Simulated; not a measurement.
# AlH3: the cost of one run

Method: DFT, PBE, plane-wave PAW, default files, scalar-relativistic.

1 further run of the same task is left out (set aside as unsound or not needed).

## (1) Starting point

Symmetry: Pnnm, No. 58, orthorhombic system. Conventional cell: a = 5.381 Å, b = 7.356 Å, c = 5.775 Å, α = 90.00°, β = 90.00°, γ = 90.00°. Al (site symmetry 2/m) is surrounded by 6 H at 1.77 to 1.78 Å. Around Al (site symmetry m) lie 6 H at 1.66 to 1.79 Å. H (site symmetry 2/m) has 2 Al at 1.67 Å as nearest neighbours. H (site symmetry 1) has 2 Al at 1.78 to 1.79 Å as nearest neighbours. H (site symmetry m) is surrounded by 2 Al at 1.68 to 1.71 Å. Around H (site symmetry m) lie 2 Al at 1.66 to 1.77 Å.

Coordinates:

```
CELL_PARAMETERS angstrom
5.38062 0.00000 0.00000
0.00000 7.35553 0.00000
0.00000 0.00000 5.77509
ATOMIC_POSITIONS crystal
Al 0.00000 0.00000 0.50000
Al 0.50000 0.50000 0.00000
Al 0.78742 0.08486 0.00000
Al 0.21258 0.91514 0.00000
Al 0.28742 0.41514 0.50000
Al 0.71258 0.58486 0.50000
H 0.00000 0.50000 0.50000
H 0.50000 0.00000 0.00000
H 0.76220 0.07770 0.30880
H 0.23780 0.92230 0.30880
H 0.26220 0.42230 0.19120
H 0.73780 0.57770 0.19120
H 0.23780 0.92230 0.69120
H 0.76220 0.07770 0.69120
H 0.73780 0.57770 0.80880
H 0.26220 0.42230 0.80880
H 0.09360 0.13020 0.00000
H 0.90640 0.86980 0.00000
H 0.59360 0.36980 0.50000
H 0.40640 0.63020 0.50000
H 0.62500 0.27750 0.00000
H 0.37500 0.72250 0.00000
H 0.12500 0.22250 0.50000
H 0.87500 0.77750 0.50000
```

## (2) Relaxation of the positions

File input.yaml:

```yaml
crystal:
  lattice:
    - [5.38062, 0.0, 0.0]
    - [0.0, 7.35553, 0.0]
    - [0.0, 0.0, 5.77509]
  atoms:
    - { symbol: Al, position: [0.0, 0.0, 0.5] }
    - { symbol: Al, position: [0.5, 0.5, 0.0] }
    - { symbol: Al, position: [0.78742, 0.08486, 0.0] }
    - { symbol: Al, position: [0.21258, 0.91514, 0.0] }
    - { symbol: Al, position: [0.28742, 0.41514, 0.5] }
    - { symbol: Al, position: [0.71258, 0.58486, 0.5] }
    - { symbol: H, position: [0.0, 0.5, 0.5] }
    - { symbol: H, position: [0.5, 0.0, 0.0] }
    - { symbol: H, position: [0.7622, 0.0777, 0.3088] }
    - { symbol: H, position: [0.2378, 0.9223, 0.3088] }
    - { symbol: H, position: [0.2622, 0.4223, 0.1912] }
    - { symbol: H, position: [0.7378, 0.5777, 0.1912] }
    - { symbol: H, position: [0.2378, 0.9223, 0.6912] }
    - { symbol: H, position: [0.7622, 0.0777, 0.6912] }
    - { symbol: H, position: [0.7378, 0.5777, 0.8088] }
    - { symbol: H, position: [0.2622, 0.4223, 0.8088] }
    - { symbol: H, position: [0.0936, 0.1302, 0.0] }
    - { symbol: H, position: [0.9064, 0.8698, 0.0] }
    - { symbol: H, position: [0.5936, 0.3698, 0.5] }
    - { symbol: H, position: [0.4064, 0.6302, 0.5] }
    - { symbol: H, position: [0.625, 0.2775, 0.0] }
    - { symbol: H, position: [0.375, 0.7225, 0.0] }
    - { symbol: H, position: [0.125, 0.2225, 0.5] }
    - { symbol: H, position: [0.875, 0.7775, 0.5] }
kpoints:
  mp_grid: { grid: [5, 4, 5] }
scf:
  occupations: { method: fermi_dirac, width: 0.02 }
hamiltonian:
  xc: pbe
  pseudopotentials: { kind: paw }
output:
  forces: true
  stress: true
  populations: true
  efg:
    quadrupole_moments_barn: { Al: 0.1466, H: 0.00285783 }
    contact_densities: true
relax:
  f_tol: 0.02
  max_steps: 60
```

Launch:

```sh
dft run input.yaml --threads 1 --pin off --max-ram 3072MiB --backend cpu --events-out ev --progress --plain --runs-dir out
```

**Question.** How long does this run take on 1 thread of Intel Xeon Platinum 8488C (Sapphire Rapids), shared host, and how much memory does it need?

About 38 s, with a peak of 0.6 GiB.
